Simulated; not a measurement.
**Frozen normal mode in CaF2**

Theory: DFT r2SCAN, scalar-relativistic, plane waves, PAW. The runs took a 500 eV cutoff, a Γ-centred 8×8×8 mesh and Gaussian smearing (0.05 eV). No spin polarisation. Energies are free energies at this smearing, counted from the undisturbed cell; pressure is positive in compression.

The undisturbed cell (as given, not relaxed at this level; it stands at -1.1 GPa):

```xyz
3
Lattice="0.0000 2.7313 2.7313 2.7313 0.0000 2.7313 2.7313 2.7313 0.0000" Properties=species:S:1:pos:R:3 pbc="T T T"
Ca    0.0000    0.0000    0.0000
F     1.3656    1.3656    1.3656
F     4.0969    4.0969    4.0969
```

A zone-centre mode of this cell is frozen in: each atom moves by x times its row below, so x is the largest displacement.
```
atom ux uy uz
 Ca1  0.000   0.000  0.000
  F2  0.000   1.000  0.000
  F3  0.000  -1.000  0.000
```

```
  x (Å)  ΔE (meV/cell)
-0.2000          316.7
-0.1000           73.8
 0.0000            0.0
 0.0250            4.5
 0.0500           18.1
 0.0750           41.1
 0.1250          116.8
 0.1500          171.0
 0.1750          237.2
```

Task: Predict the gap on the mesh (eV) at each point.

Result:
| x (Å) | gap on the mesh (eV) |
| --- | --- |
| -0.2000 | 7.46 |
| -0.1000 | 7.83 |
| 0.0000 | 7.95 |
| 0.0250 | 7.95 |
| 0.0500 | 7.92 |
| 0.0750 | 7.89 |
| 0.1250 | 7.76 |
| 0.1500 | 7.68 |
| 0.1750 | 7.57 |

Run times: 9 of the runs behind this (r2SCAN single point; inputs of 3 atoms) took 2.6 to 7.8 s of wall time each (median 7.4 s), on 1 to 2 threads of Arm Neoverse V2 or Intel Xeon at 2.5 GHz (Skylake/Cascade Lake). Launch command of the longest: `dft run input.yaml --threads 2 --pin off --max-ram 5120MiB --backend cpu --events-out ev --progress --plain --runs-dir out`. The hosts were shared, so the times are rough. The program was a development build.
